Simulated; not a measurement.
# BeTe: what symmetry allows forces and stress to be

```yaml
crystal:
  lattice:
    - [-0.03969, 2.74452, 2.71263]
    - [2.74452, -0.03969, 2.71263]
    - [2.72881, 2.72881, -0.02399]
  atoms:
    - { symbol: Be, position: [0.00125, 0.00125, 0.00620] }
    - { symbol: Te, position: [0.74875, 0.74875, 0.74380] }
```

Level of theory: DFT PBE, scalar-relativistic, plane waves, PAW.

Cutoff 420 eV; k points 8×8×8 on the computed 2-atom cell (Γ-centred); Gaussian smearing, width 0.02 eV; no spin polarisation.

This distorted cell has space group Cm, with 2 operations.

Task: Without a calculation: in which directions can each atom feel a force?

Result: A force must be left unchanged by every operation that keeps its atom in place, so it lies in the space that those operations leave fixed. Atoms that the group maps onto each other feel forces of one size.
```tsv
atom	site symmetry	operations at the site	equivalent to atom	allowed force (Cartesian)
Be1	m	2	1	in the plane normal to (0.71, -0.71, 0.00)
Te2	m	2	2	in the plane normal to (0.71, -0.71, 0.00)
```

That leaves 4 independent force components of 6, tied by 2 conditions that the forces sum to zero, so 2 remain. A relaxation in this cell that keeps the symmetry moves the atoms in these directions alone.

Task: And the stress tensor?

Result: It must be invariant under the point group, which leaves 4 independent components: xx = yy, yz = xz.

Task: Do the computed values obey this?

Result: Yes. Forces (eV/Å):
```
Be1 -0.278 -0.278  0.055
Te2  0.278  0.278 -0.055
```

Stress (GPa, compression positive, xx yy zz yz xz xy): 6.09 6.09 6.86 -0.42 -0.42 1.26. The program imposes the same operations on density, forces and stress, so this confirms the analysis and is no independent test of the calculation.

Run time: the PBE single point behind this (2 atoms in its input) needed 14 s on one thread (processor not recorded). The command was `dft run input.yaml --threads 1 --pin off --max-ram 1331MiB --backend cpu --events-out ev --progress --plain --runs-dir out`. The program was a development build.
